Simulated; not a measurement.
**Two states of CrAuS2**

```
CELL_PARAMETERS angstrom
1.74624 -1.00819 14.35046
-1.74624 1.00819 7.17523
1.74624 3.02457 0.00000
ATOMIC_POSITIONS crystal
Au 0.33270 0.83280 0.50000
Au 0.83270 0.83280 0.00000
Cr 0.33330 0.33330 0.00000
Cr 0.83330 0.33330 0.50000
S 0.44030 0.94040 0.50000
S 0.94030 0.94040 0.00000
S 0.22530 0.72540 0.50000
S 0.72530 0.72540 0.00000
```

Method: r2SCAN, with U_eff = 4.8 eV on Cr d (all-electron-ortho-atomic projectors); PAW, plane waves to 500 eV, 3×6×5 Γ-centred mesh, fermi-dirac occupations (width 0.1 eV), atoms fixed.

State A: Cr3 up, Cr4 up (collinear spin). State B: Cr3 up, Cr4 down (collinear spin).

Task: Compare the two self-consistent states.

Result: State A is lower by 10.0 meV an atom at zero smearing.

```
state  free energy (meV/atom)  largest moment in a small sphere (μB)  net moment (μB/cell)  gap on mesh (eV)  pressure (GPa)  largest force (eV/Å)
    A                     0.0                                   3.03                  6.00              0.67             4.1                  0.72
    B                    10.1                                   2.98                  0.00              1.10             4.0                  0.82
```

Origin: a database entry at a rescaled volume. Caveats: no spin-orbit coupling, which can shift this gap by tenths of an eV; an odd or shifted mesh can miss the band edges, so this level's true gap may be smaller.

Cost: of two timed runs behind this (inputs of 8 atoms), the shorter took 5.6 min of wall time and the longer 6.2 min, on one thread (processor not recorded). The program was a development build.
